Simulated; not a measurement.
# Symmetry broken, then relaxed in AlGaAs2

Level of theory: DFT PBE, scalar-relativistic, plane waves, PAW. The runs took a 420 eV cutoff, a Γ-centred 6×6×6 mesh and Gaussian smearing (0.05 eV). No spin polarisation. Energies are free energies at this smearing, counted from the undisturbed cell; pressure is positive in compression.

The starting cell (relaxed at this level; it needn't be the usual structure):

```
Al Ga As
1.0
     2.02859    1.17121    6.62391
    -2.02859    1.17121    6.62391
     0.00000   -2.34241    6.62391
Al Ga As
1 1 2
Direct
  0.99973 0.99973 0.99973
  0.50017 0.50017 0.50017
  0.12464 0.12464 0.12464
  0.62546 0.62546 0.62546
```

The atoms are displaced (Å, in the unstrained cell):

| atom | ux | uy | uz |
| --- | --- | --- | --- |
| Al1 | 0.047 | 0.025 | 0.068 |
| Ga2 | -0.031 | -0.027 | -0.016 |
| As3 | 0.025 | -0.030 | 0.022 |
| As4 | -0.042 | 0.032 | -0.073 |

The cell is strained by (0.0209, 0.0036, 0.0118, -0.0339, -0.0197, 0.0180) (xx, yy, zz, yz, xz, xy; engineering shear). Cell and atoms are then relaxed.

Does the relaxation return to the undisturbed structure?

Yes (up to a choice of domain or origin): same space group and volume, and an energy 0.0 meV/atom from it. The disturbance itself cost 39.0 meV/atom. The final space group reads R3m (tolerance 0.05 Å) and the volume changes by -0.03 %.

Final structure:

```xyz
4
Lattice="2.0286 1.1714 6.6179 -2.0303 1.1719 6.6183 -0.0005 -2.3425 6.6179" Properties=species:S:1:pos:R:3 pbc="T T T"
Al   -0.0018    0.0012   19.8482
Ga   -0.0016    0.0001    9.9294
As   -0.0007   -0.0002    2.4749
As   -0.0009    0.0007   12.4192
```

The relaxation, step by step (energy from the first step; small jumps at an unchanged geometry come where the plane waves are selected anew for the new cell):

```
step  ΔE (meV/atom) largest force component (eV/Å) pressure (GPa)
   1            0.0                           0.929           -1.81
   2          -32.3                           0.364            0.39
   3          -39.1                           0.051            0.15
   4          -39.2                           0.005            0.02
   5          -39.0                           0.005            0.02
```

Frames along the relaxation (Å, eV/Å):

```xyz
4
Lattice="2.016 1.081 6.662 -2.126 1.045 6.702 -0.086 -2.463 6.742" Properties=species:S:1:pos:R:3:forces:R:3 pbc="T T T" step=1
Al   -0.148   -0.313   20.168   -0.405    0.160   -0.849
Ga   -0.129   -0.196   10.040    0.466    0.133    0.040
As    0.000   -0.072    2.528   -0.489   -0.088   -0.120
As   -0.164   -0.177   12.501    0.429   -0.205    0.929
4
Lattice="2.024 1.193 6.559 -2.032 1.194 6.561 -0.003 -2.338 6.551" Properties=species:S:1:pos:R:3:forces:R:3 pbc="T T T" step=2
Al   -0.016    0.058   19.626    0.302   -0.021    0.364
Ga   -0.025    0.004    9.860    0.136    0.106   -0.253
As   -0.005    0.005    2.434   -0.116   -0.089    0.202
As    0.020    0.045   12.341   -0.323    0.004   -0.314
4
Lattice="2.027 1.170 6.603 -2.034 1.171 6.605 -0.002 -2.342 6.604" Properties=species:S:1:pos:R:3:forces:R:3 pbc="T T T" step=3
Al   -0.008    0.000   19.801    0.000    0.000    0.051
Ga   -0.005   -0.001    9.908    0.002    0.001    0.002
As   -0.002   -0.001    2.470    0.000    0.001   -0.003
As   -0.004    0.000   12.398   -0.002   -0.002   -0.050
4
Lattice="2.029 1.171 6.618 -2.030 1.172 6.618 0.000 -2.342 6.618" Properties=species:S:1:pos:R:3:forces:R:3 pbc="T T T" step=4
Al   -0.002    0.001   19.848    0.000    0.000    0.000
Ga   -0.002    0.000    9.929    0.000    0.001    0.002
As   -0.001    0.000    2.475    0.001   -0.001    0.003
As   -0.001    0.001   12.419    0.000    0.000   -0.005
4
Lattice="2.029 1.171 6.618 -2.030 1.172 6.618 0.000 -2.342 6.618" Properties=species:S:1:pos:R:3:forces:R:3 pbc="T T T" step=5
Al   -0.002    0.001   19.848    0.000    0.000    0.000
Ga   -0.002    0.000    9.929    0.000    0.001    0.002
As   -0.001    0.000    2.475    0.001   -0.001    0.003
As   -0.001    0.001   12.419    0.000    0.000   -0.005
```

Cost: 3 runs of about 1.4 core-minutes in all, on Intel Xeon 6975P-C (Granite Rapids) (shared hosts).